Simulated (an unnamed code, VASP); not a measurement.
**RbH in VASP and in the unnamed code**

```
Rb H
1.0
     0.00000    3.01850    3.01850
     3.01850    0.00000    3.01850
     3.01850    3.01850    0.00000
Rb H
1 1
Direct
  0.00000 0.00000 0.00000
  0.50000 0.50000 0.50000
```

Alike in both runs: task single point; functional PBE; k mesh 8 × 8 × 8; occupations fermi-dirac, width 0.05 eV; no spin polarisation.

```csv
,VASP,unnamed code
version,VASP 6.6.1,unnamed code
potentials or method,"VASP PAW PBE potentials, release 64 (Rb_sv, H)",unnamed-code PAW
plane-wave cutoff (eV),520,420
valence electrons in the cell,10,10
```

```csv
,VASP,unnamed code,unnamed code less VASP
gap on the k mesh at the Fermi level (eV),2.92,2.92,+0.002
least direct gap on the mesh (eV),2.92,2.92,+0.002
pressure (GPa),0.1,0.1,+0.01
```

The functional is the same, so the differences come from potentials, cutoffs and numerics.

A k mesh can miss the band edges.

Cost of the runs:

|  | VASP | unnamed code |
| --- | --- | --- |
| wall time | not given | 0.64 s |
| run on | 1 core | 2 threads |
| processor | Intel Xeon Platinum 8488C (Sapphire Rapids) | Arm Neoverse V1 |
| launch command | `mpirun -np 1 vasp_std > vasp.out` | `dft run input.yaml --threads 2 --pin off --max-ram 5120MiB --backend cpu --events-out ev --progress --plain --runs-dir out` |

Each time is that of a single run on a host shared with other jobs, which can slow it. A time includes anything else that the run computed. The unnamed code was a development build. These times show the scale of the cost.
